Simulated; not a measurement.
A run of the program:

The input input.yaml:

```yaml
crystal:
  lattice:
    - [1.3834012978, 0.7987071117, 4.5603668681]
    - [-1.3834012978, 0.7987071117, 4.5603668681]
    - [0.0, -1.5974142234, 4.5603668681]
  atoms:
    - { symbol: Pt, position: [0.5, 0.5, 0.5] }
    - { symbol: Pd, position: [0.0, 0.0, 0.0] }
hamiltonian:
  xc: rpbe
  pseudopotentials: { kind: paw }
kpoints:
  mp_grid: { grid: [11, 11, 11] }
scf:
  occupations: { method: fermi_dirac, width: 0.05 }
output:
  forces: true
  stress: true
  eigenvalues: true
relax:
  f_tol: 0.01
  max_steps: 40
  cell: { stress_tol: 0.05 }
```

Potentials or basis: built-in PAW.

Command:

```sh
$ dft run input.yaml --threads 2 --pin off --max-ram 5632MiB --backend cpu --events-out ev --progress --plain --runs-dir out
```

Hardware: 2 threads of Arm Neoverse V2, on a shared host.

How long does it take, and how much memory?

Wall time 14 s on 2 threads of Arm Neoverse V2, on a shared host, peak memory 0.38 GiB. Counts: scf iterations 39, plane waves 633, k points 146, bands 22, ion steps 6.
